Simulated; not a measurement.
Crystal: EuCoO3.

```
Eu Co O
1.0
     3.77012    0.00000    0.00000
     0.00000    3.77012    0.00000
     0.00000    0.00000    3.77012
Eu Co O
1 1 3
Cartesian
  1.8851 1.8851 1.8851
  0.0000 0.0000 0.0000
  0.0000 0.0000 1.8851
  0.0000 1.8851 0.0000
  1.8851 0.0000 0.0000
```

The cell comes from a database or a generator and needn't be the stable form of this composition.

- Program: an electronic-structure code
- Task: single point
- Functional: PBE
- Potentials or basis: built-in PAW
- Cutoff: 420 eV (not typed: the program's choice for these potentials)
- k mesh: 7 × 7 × 7
- Occupations: fermi-dirac, width 0.05 eV
- Spin: collinear spin, ferromagnetic start
- Starting moments: [7.0, 2.0, 0.0, 0.0, 0.0] μB

On this cell: pressure 2.2 GPa; largest force zero by symmetry; net moment 4.74 μB per cell; site moments Eu +6.33; Co -1.29; O -0.11 μB; band gap on the k mesh none (metal or under the smearing width).

The same run follows on a disturbed copy (atoms moved at random, drawn with an rms of 0.05 Å):

```
CELL_PARAMETERS angstrom
3.77012 0.00000 0.00000
0.00000 3.77012 0.00000
0.00000 0.00000 3.77012
ATOMIC_POSITIONS crystal
Eu 0.49437 0.49765 0.48682
Co 0.99892 0.00510 0.99586
O 0.99575 0.99256 0.50186
O 0.01047 0.49722 0.99463
O 0.50621 0.00474 0.98711
```

Task: What does the disturbed cell give?

Result: The energy (extrapolated to zero smearing) moves by +4.7 meV/atom; pressure 2.4 GPa; largest force 0.559 eV/Å; net moment 4.75 μB per cell; site moments Eu +6.32; Co -1.27; O -0.11 μB; band gap on the k mesh none (metal or under the smearing width).

Forces on the atoms (eV/Å):
```
Eu   0.054  0.077  0.120
Co   0.233 -0.383  0.145
O    0.094  0.011 -0.551
O    0.012  0.349  0.122
O   -0.393 -0.054  0.164
```

Stress tensor (GPa, compression positive):
```
 2.57 -0.03  0.01
-0.03  2.39  0.02
 0.01  0.02  2.33
```

Caveats: spin-orbit coupling is left out, which moves the levels of the heavy elements; without U or exact exchange the f levels are misplaced, which can close gaps and shift moments and volumes; the starting moments weren't kept.

Timing: of two timed runs behind this (PBE single point; inputs of 5 atoms), the shorter took 31 s of wall time and the longer 5.7 min, on 2 threads of Intel Xeon at 2.5 GHz (Skylake/Cascade Lake). Launch command: `dft run input.yaml --threads 2 --pin off --max-ram 5120MiB --backend cpu --events-out ev --progress --plain --runs-dir out`. The hosts were shared, and the program was a development build.
